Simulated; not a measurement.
# Settings compared: NaHO

input.yaml:

```yaml
crystal:
  lattice:
    - [3.377766, 0.0, 0.0]
    - [0.0, 3.478745, 0.0]
    - [1.287984, 0.0, 5.77295]
  atoms:
    - { symbol: O, position: [0.164, 0.25, 0.236] }
    - { symbol: O, position: [0.836, 0.75, 0.764] }
    - { symbol: H, position: [0.073, 0.25, 0.389] }
    - { symbol: H, position: [0.927, 0.75, 0.611] }
    - { symbol: Na, position: [0.32, 0.25, 0.821] }
    - { symbol: Na, position: [0.68, 0.75, 0.179] }
  symmetry: { tolerance: 0.0003 }
kpoints:
  mp_grid: { grid: [6, 5, 3], shift: [0, 0, 0] }
magnetization:
  spin_polarized: false
scf:
  occupations: { method: methfessel_paxton, width: 0.0545 }
hamiltonian:
  pseudopotentials: { kind: paw }
  xc: pbe
basis:
  ecutwfc: 420
output:
  forces: true
  stress: true
  eigenvalues: true
```

The command:

```bash
dft run input.yaml --threads 1 --pin off --max-ram 2560MiB --backend cpu --events-out ev --progress --plain --runs-dir out
```

Origin of the cell: a database entry, scaled a little.

Output of this run (shortened):

```
SCF iter   1: F=—  HF=-4142.032384 eV  Δρ=1.12e-3  dr2=3.32e-4  defer=9
SCF iter   2: F=—  HF=-4142.031707 eV  S|Δr|=    0.00e0  Δρ=5.59e-4  dr2=8.03e-5  defer=12
SCF iter   3: F=—  HF=-4142.031414 eV  S|Δr|=    0.00e0  Δρ=2.28e-4  dr2=3.02e-5
SCF iter   4: F=—  HF=-4142.031400 eV  S|Δr|=    0.00e0  Δρ=8.09e-5  dr2=2.51e-6
SCF iter   5: F=—  HF=-4142.031400 eV  S|Δr|=    0.00e0  Δρ=3.17e-5  dr2=2.97e-7
SCF iter   6: F=-4142.031400 eV  HF=-4142.031400 eV  S|Δr|=    0.00e0  Δρ=7.47e-6  dr2=1.46e-8
SCF 1 converged in 6 iterations: F = -4142.031400 eV  dr2 = 1.46e-8
SCF converged after 6 iterations
Stability not checked: this state was not tested for a lower state beside it, because cold or Methfessel-Paxton smearing, or corrected tetrahedra, fill the levels in a way that the test cannot read (fill_not_monotonic; […]
Free energy (F): -4142.031400 eV
Harris-Foulkes:  -4142.031400 eV  (|F-HF|=7.08e-9)
Internal energy: -4142.031400 eV  (E = F + TS)
E sigma→0 (E₀):  -4142.031400 eV
Fermi energy:    2.967276 eV
--- Per-component energies (eV) ---
  E_band       = -496.640800
  E_kinetic    = 626.883882
  E_local      = -3474.810277  (includes V_loc(G=0)·N_el)
  E_nonlocal   = 331.545775
  E_hartree    = 1244.118763
  E_xc         = -245.922537
  E_vxc        = -314.659277  (∫ρ·V_xc dr)
  E_paw        = -844.909980  (= ΣΔE_a)
  E_vpaw       = -153.846058  (= ΣTr[D̂ρ^β])
  E_aug_tail   = 0.002011  (compensation charges beyond the density's cutoff)
  E_ewald      = -1778.939036
  E_smearing   = -0.000000  (= −TS)
  Σ components = -4142.031400   (vs F -4142.031400, Δ=0.00e0)
--- Forces (eV/Å), atoms counted from 1 ---
  atom   1  O      0.641585     0.000000    -5.116769
  atom   2  O     -0.641585     0.000000     5.116769
  atom   3  H     -0.635366     0.000000     5.012983
  atom   4  H      0.635366     0.000000    -5.012983
  atom   5  Na     0.014380     0.000000     0.104899
  atom   6  Na    -0.014380     0.000000    -0.104899
  max |Σ_I F_I| component: 1.73e-18 eV/Å
--- Stress (GPa, compression-positive) ---
        1.075810       0.000000      -2.217231
        0.000000      -1.119350       0.000000
       -2.217231       0.000000      20.049654
  P = ⅓ Tr σ = 6.6687 GPa (66.687 kbar)
```

The same input was run again with these changes:

1. `basis.ecutwfc` 420 → "800 eV"
2. `hamiltonian.xc` pbe → lda
3. `kpoints.mp_grid.grid` [6, 5, 3] → [5, 4, 2]; `scf.initial_density.chi_scale` default → 0.1
4. `crystal.symmetry` { tolerance: 0.0003 } → { detect: false }

| run | end | SCF iterations | P (GPa) | max force component (eV/Å) | moment (μB) | ΔE(σ→0) (meV/atom) |
| --- | --- | --- | --- | --- | --- | --- |
| base | converged | 6 | 6.67 | 5.117 | – | 0 |
| 1 | converged | 6 | 6.62 | 5.078 | – | -4.78 |
| 2 | converged | 6 | 2.89 | 5.464 | – | – |
| 3 | converged | 8 | 6.68 | 5.116 | – | 0.16 |
| 4 | converged | 6 | 6.67 | 5.117 | – | 0.00 |

Energies are compared only where functional, datasets, charge and starting cell are the same.

Caveats of the base run: the database entry stands far from equilibrium and may be faulty.

The base run took 3.4 s on 1 thread of Arm Neoverse N1, with other jobs on the host, peak memory 0.31 GiB, from the program's own first density.
